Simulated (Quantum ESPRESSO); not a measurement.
# AgRh (P-6m2) in Quantum ESPRESSO: reference runs

Reference runs on AgRh: the cell as given and a disturbed copy.

Everything below comes from runs of Quantum ESPRESSO 7.5. Logs are shortened: lines on timing, memory, paths and dates and some standing lists are left out, and cuts for length are marked.

## 1. The crystal as given

Symmetry: P-6m2, No. 187, hexagonal system. The conventional cell has a = 2.778 Å, b = 2.778 Å, c = 4.809 Å, α = 90.00°, β = 90.00°, γ = 120.00°. Ag (site symmetry -6m2) has 6 Ag at 2.78 Å and 6 Rh at 2.89 Å as nearest neighbours. Around Rh (site symmetry -6m2) lie 6 Rh at 2.78 Å and 6 Ag at 2.89 Å.

The cell comes from a database or a generator and needn't be the stable form of this composition.

## 2. Single point, PBE (atoms moved at random, drawn with an rms of 0.05 Å)

pw.in

```
&CONTROL
  calculation = 'scf'
  prefix = 'pwscf'
  outdir = './tmp'
  pseudo_dir = './pseudo'
  tprnfor = .true.
  tstress = .true.
  disk_io = 'nowf'
/
&SYSTEM
  ibrav = 0
  nat = 2
  ntyp = 2
  ecutwfc = 60
  nbnd = 26
  occupations = 'smearing'
  smearing = 'fd'
  degauss = 0.00367493
/
&ELECTRONS
  conv_thr = 4d-10
  electron_maxstep = 120
  mixing_beta = 0.5
/
ATOMIC_SPECIES
Ag   107.8682 Ag_ONCV_PBE-1.0.oncvpsp.upf
Rh   102.9055 Rh_ONCV_PBE-1.0.oncvpsp.upf
CELL_PARAMETERS angstrom
   2.7775881998    0.0000000000    0.0000000000
  -1.3887940999    2.4054619423    0.0000000000
   0.0000000000    0.0000000000    4.8086020000
ATOMIC_POSITIONS crystal
Ag    -0.0272880000   -0.0047970000    0.5034490000
Rh     0.6713290000    0.3145220000   -0.0088590000
K_POINTS automatic
11 11 6 0 0 0
```

Potentials or basis: SSSP 1.3 efficiency PBE.

Command:

```sh
$ OMP_NUM_THREADS=1 pw.x -in pw.in > pw.out
```

pw.out:

```text
This program is part of the open-source Quantum ESPRESSO suite
     for quantum simulation of materials; please cite
[... 6 lines left out ...]
     --------------------
     sticks:   dense  smooth     PW     G-vecs:    dense   smooth      PW
     Sum         451     451    139                13587    13587    2311

     Using Slab Decomposition

     bravais-lattice index     =            0
     lattice parameter (alat)  =       5.2489  a.u.
     unit-cell volume          =     216.8112 (a.u.)^3
     number of atoms/cell      =            2
     number of atomic types    =            2
     number of electrons       =        36.00
     number of Kohn-Sham states=           26
     kinetic-energy cutoff     =      60.0000  Ry
     charge density cutoff     =     240.0000  Ry
     scf convergence threshold =      4.0E-10
     mixing beta               =       0.5000
     number of iterations used =            8  plain     mixing
     Exchange-correlation= PBE
                           (   1   4   3   4   0   0   0)

     celldm(1)=   5.248881  celldm(2)=   0.000000  celldm(3)=   0.000000
     celldm(4)=   0.000000  celldm(5)=   0.000000  celldm(6)=   0.000000

     crystal axes: (cart. coord. in units of alat)
               a(1) = (   1.000000   0.000000   0.000000 )
               a(2) = (  -0.500000   0.866025   0.000000 )
               a(3) = (   0.000000   0.000000   1.731215 )

     reciprocal axes: (cart. coord. in units 2 pi/alat)
               b(1) = (  1.000000  0.577350 -0.000000 )
               b(2) = (  0.000000  1.154701  0.000000 )
               b(3) = (  0.000000 -0.000000  0.577629 )

     PseudoPot. # 1 for Ag read from file:
     Ag_ONCV_PBE-1.0.oncvpsp.upf
     Pseudo is Norm-conserving, Zval = 19.0
     Generated using ONCVPSP code by D. R. Hamann
     Using radial grid of 1398 points,  6 beta functions with:
                l(1) =   0
                l(2) =   0
                l(3) =   1
                l(4) =   1
                l(5) =   2
                l(6) =   2

     PseudoPot. # 2 for Rh read from file:
     Rh_ONCV_PBE-1.0.oncvpsp.upf
     Pseudo is Norm-conserving, Zval = 17.0
     Generated using ONCVPSP code by D. R. Hamann
     Using radial grid of 1442 points,  6 beta functions with:
                l(1) =   0
                l(2) =   0
                l(3) =   1
                l(4) =   1
                l(5) =   2
                l(6) =   2

     atomic species   valence    mass     pseudopotential
     Ag               19.00   107.86820     Ag( 1.00)
     Rh               17.00   102.90550     Rh( 1.00)

     No symmetry found

   Cartesian axes

     site n.     atom                  positions (alat units)
         1        Ag     tau(   1) = (  -0.0248895  -0.0041543   0.8715784  )
         2        Rh     tau(   2) = (   0.5140680   0.2723840  -0.0153368  )

     number of k points=   364  Fermi-Dirac smearing, width (Ry)=  0.0037

     Number of k-points >= 100: set verbosity='high' to print them.

     Dense  grid:    13587 G-vectors     FFT dimensions: (  25,  25,  45)

     Initial potential from superposition of free atoms

     starting charge      35.9993, renormalised to      36.0000
     Starting wfcs are   20 randomized atomic wfcs +    6 random wfcs

     Self-consistent Calculation

     iteration #  1     ecut=    60.00 Ry     beta= 0.50
     Davidson diagonalization with overlap
     ethr =  1.00E-02,  avg # of iterations =  3.7

     Threshold (ethr) on eigenvalues was too large:
     Diagonalizing with lowered threshold

     Davidson diagonalization with overlap
     ethr =  2.28E-04,  avg # of iterations =  1.6

     total energy              =    -504.18343001 Ry
     estimated scf accuracy    <       0.08145110 Ry

     iteration #  2     ecut=    60.00 Ry     beta= 0.50
     Davidson diagonalization with overlap
     ethr =  2.26E-04,  avg # of iterations =  2.3

     total energy              =    -504.18986027 Ry
     estimated scf accuracy    <       0.16546536 Ry

     iteration #  3     ecut=    60.00 Ry     beta= 0.50
     Davidson diagonalization with overlap
     ethr =  2.26E-04,  avg # of iterations =  1.9

     total energy              =    -504.21656546 Ry
     estimated scf accuracy    <       0.00237466 Ry

     iteration #  4     ecut=    60.00 Ry     beta= 0.50
     Davidson diagonalization with overlap
     ethr =  6.60E-06,  avg # of iterations =  2.4

     total energy              =    -504.21696349 Ry
     estimated scf accuracy    <       0.00020996 Ry

     iteration #  5     ecut=    60.00 Ry     beta= 0.50
     Davidson diagonalization with overlap
     ethr =  5.83E-07,  avg # of iterations =  2.1

     total energy              =    -504.21699159 Ry
     estimated scf accuracy    <       0.00002574 Ry

     iteration #  6     ecut=    60.00 Ry     beta= 0.50
     Davidson diagonalization with overlap
     ethr =  7.15E-08,  avg # of iterations =  2.0

     total energy              =    -504.21699658 Ry
     estimated scf accuracy    <       0.00000254 Ry

     iteration #  7     ecut=    60.00 Ry     beta= 0.50
     Davidson diagonalization with overlap
     ethr =  7.06E-09,  avg # of iterations =  2.0

     total energy              =    -504.21699708 Ry
     estimated scf accuracy    <       0.00000021 Ry

     iteration #  8     ecut=    60.00 Ry     beta= 0.50
     Davidson diagonalization with overlap
     ethr =  5.79E-10,  avg # of iterations =  2.0

     total energy              =    -504.21699711 Ry
     estimated scf accuracy    <       0.00000002 Ry

     iteration #  9     ecut=    60.00 Ry     beta= 0.50
     Davidson diagonalization with overlap
     ethr =  4.18E-11,  avg # of iterations =  1.0

     total energy              =    -504.21699711 Ry
     estimated scf accuracy    <          9.7E-10 Ry

     iteration # 10     ecut=    60.00 Ry     beta= 0.50
     Davidson diagonalization with overlap
     ethr =  2.69E-12,  avg # of iterations =  2.0

     End of self-consistent calculation

     Number of k-points >= 100: set verbosity='high' to print the bands.

     the Fermi energy is    18.7505 ev

!    total energy              =    -504.21699711 Ry
     estimated scf accuracy    <          3.2E-11 Ry
     smearing contrib. (-TS)   =      -0.00192059 Ry
     internal energy E=F+TS    =    -504.21507652 Ry

     The total energy is F=E-TS. E is the sum of the following terms:
     one-electron contribution =    -165.13093720 Ry
     hartree contribution      =     102.41643404 Ry
     xc contribution           =     -49.02974452 Ry
     ewald contribution        =    -392.47082885 Ry

     convergence has been achieved in  10 iterations

     Forces acting on atoms (cartesian axes, Ry/au):

     atom    1 type  1   force =     0.00432883   -0.00183011   -0.01622041
     atom    2 type  2   force =    -0.00432883    0.00183011    0.01622041

     Total force =     0.023883     Total SCF correction =     0.000024

     Computing stress (Cartesian axis) and pressure

          total   stress  (Ry/bohr**3)                   (kbar)     P=      -23.12
  -0.00013881  -0.00004061  -0.00002240          -20.42       -5.97       -3.30
  -0.00004061  -0.00016481   0.00000924           -5.97      -24.24        1.36
  -0.00002240   0.00000924  -0.00016779           -3.30        1.36      -24.68

=------------------------------------------------------------------------------=
   JOB DONE.
=------------------------------------------------------------------------------=
```

Wall time 3.4 min (1 thread of Arm Neoverse V1, shared host); peak memory 0.28 GiB.

What came out:

| Quantity | Value |
| --- | --- |
| Free energy | -6860.2217 eV |
| Pressure | -2.3 GPa |
| Largest force | 0.434 eV/Å |
| Band gap on the k mesh | none (metal or under the smearing width) |

Forces on the atoms (eV/Å):
```
Ag   0.111 -0.047 -0.417
Rh  -0.111  0.047  0.417
```

Levels at points of the mesh, in eV from the Fermi level:
```
            k point  band 14  band 15  band 16  band 17  band 18  band 19  band 20  band 21  band 22  band 23
 (0.00, 0.00, 0.00)    -3.14    -3.04    -1.77    -1.75     0.10     0.17     0.24     5.36    16.93    17.56
(0.00, 0.00, -0.50)    -3.17    -3.16    -2.41    -1.61    -1.56     0.07     0.13    11.47    12.75    17.18
```

## 3. Single point, PBE

pw.in

```
&CONTROL
  calculation = 'scf'
  prefix = 'pwscf'
  outdir = './tmp'
  pseudo_dir = './pseudo'
  tprnfor = .true.
  tstress = .true.
  disk_io = 'low'
/
&SYSTEM
  ibrav = 0
  celldm(1) = 8
  nat = 2
  ntyp = 2
  ecutwfc = 60
  nbnd = 26
  occupations = 'smearing'
  smearing = 'fd'
  degauss = 0.00367493
/
&ELECTRONS
  conv_thr = 4d-10
  electron_maxstep = 120
  mixing_beta = 0.5
/
ATOMIC_SPECIES
Ag   107.8682 Ag_ONCV_PBE-1.0.oncvpsp.upf
Rh   102.9055 Rh_ONCV_PBE-1.0.oncvpsp.upf
CELL_PARAMETERS alat
  0.6561101230768   0.0000000000000   0.0000000000000
 -0.3280550615384   0.5682080342697   0.0000000000000
  0.0000000000000   0.0000000000000   1.1358676027910
ATOMIC_POSITIONS crystal
Ag     0.0000000000    0.0000000000    0.5000000000
Rh     0.6666666667    0.3333333333    0.0000000000
K_POINTS automatic
11 11 6 0 0 0
```

pp_density.in

```
&INPUTPP
  prefix = 'pwscf'
  outdir = './tmp'
  filplot = 'density.dat'
  plot_num = 0
/
&PLOT
  nfile = 1
  filepp(1) = 'density.dat'
  iflag = 3
  output_format = 6
  fileout = 'density.cube'
/
```

pp_potential.in

```
&INPUTPP
  prefix = 'pwscf'
  outdir = './tmp'
  filplot = 'potential.dat'
  plot_num = 11
/
&PLOT
  nfile = 1
  filepp(1) = 'potential.dat'
  iflag = 3
  output_format = 6
  fileout = 'potential.cube'
/
```

pp_elf.in

```
&INPUTPP
  prefix = 'pwscf'
  outdir = './tmp'
  filplot = 'elf.dat'
  plot_num = 8
/
&PLOT
  nfile = 1
  filepp(1) = 'elf.dat'
  iflag = 3
  output_format = 6
  fileout = 'elf.cube'
/
```

Potentials or basis: SSSP 1.3 efficiency PBE.

Command:

```sh
$ OMP_NUM_THREADS=1 pw.x -in pw.in > pw.out
$ OMP_NUM_THREADS=1 pp.x -in pp_density.in > pp_density.out
$ OMP_NUM_THREADS=1 pp.x -in pp_potential.in > pp_potential.out
$ OMP_NUM_THREADS=1 pp.x -in pp_elf.in > pp_elf.out
```

Wall time 29 s (1 thread of Arm Neoverse V2, shared host); peak memory 0.08 GiB.

The run converged. Its results:

```
Free energy            : -6860.2404 eV
Pressure               : -2.7 GPa
Band gap on the k mesh : none (metal or under the smearing width)
```

Stress tensor (GPa, compression positive):
```
-2.43  0.00  0.00
 0.00 -2.43  0.00
 0.00  0.00 -3.28
```

Levels at points of the mesh, in eV from the Fermi level:
| k point | band 15 | band 16 | band 17 | band 18 | band 19 | band 20 | band 21 | band 22 |
| --- | --- | --- | --- | --- | --- | --- | --- | --- |
| (0.00, 0.00, 0.00) | -3.07 | -1.76 | -1.76 | 0.13 | 0.13 | 0.23 | 5.38 | 16.95 |
| (0.00, 0.00, -0.50) | -3.15 | -2.43 | -1.58 | -1.58 | 0.10 | 0.10 | 11.63 | 12.59 |
